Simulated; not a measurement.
Run this with the program's Python interface and show what comes out.

`POSCAR_li3hg`
```text
Li3Hg
1.0
   5.85997050    0.00000000    0.00000000
  -2.92998525    5.07488332    0.00000000
   0.00000000    0.00000000    4.69602977
Li Hg
6 2
Direct
   0.34746002    0.17373001    0.75000000
   0.82626999    0.17373001    0.75000000
   0.82626999    0.65253998    0.75000000
   0.65253998    0.82626999    0.25000000
   0.17373001    0.82626999    0.25000000
   0.17373001    0.34746002    0.25000000
   0.66666667    0.33333333    0.25000000
   0.33333333    0.66666667    0.75000000
```

`robust_li3hg.py`:
```python
"""Stop the SCF of Li3Hg from a callback once the residual is small."""

import dft as az
from ase.io import read

CUTOFF_EV = 420
MESH = (5, 5, 6)
SIGMA = 0.15


def main() -> None:
    atoms = read("POSCAR_li3hg", format="vasp")
    li3hg = az.Crystal.from_ase(atoms)

    setup = (
        li3hg.calculation()
        .functional(az.Functional.PBESOL)
        .pseudopotentials("paw")
        .basis(CUTOFF_EV)
        .kpoints(mesh=MESH, center="gamma")
        .occupations(az.OccupationsMethod.COLD, width=SIGMA)
    )

    token = az.CancelToken()


    def watch(event):
        if event["event"] == "scf_iter":
            row = event["data"]
            print(f"iteration {row['iter']:2d}  Harris-Foulkes {row['harris_foulkes_ev']:.5f} eV  residual {row['dr2_ev']:.2e} eV")
            if row["dr2_ev"] < 1e-3:
                token.cancel()


    try:
        setup.session().plan().execute(on_event=watch, cancel=token)
        print("finished before the stop was seen")
    except az.CancelledError:
        print("stopped by the token")


if __name__ == "__main__":
    main()
```

`python robust_li3hg.py` gives:
```text
iteration  1  Harris-Foulkes -28556.33085 eV  residual 5.59e-03 eV
iteration  2  Harris-Foulkes -28556.32713 eV  residual 1.54e-03 eV
iteration  3  Harris-Foulkes -28556.32615 eV  residual 1.87e-04 eV
stopped by the token
```

Notes:
- Absolute energies stand on the zero of these potentials, so only differences at equal settings mean something. A total without «per atom» is that of the cell as typed.
- Spin-orbit coupling, which matters for elements this heavy, is left out.
- The structure comes from a database of computed cells and needn't be a stable or known phase.
- Run time: 3.8 s on 1 thread of Arm Neoverse V1, with other jobs on the host, peak memory 0.48 GiB.

(Lines on the test bed's own set-up are left out of the output.)
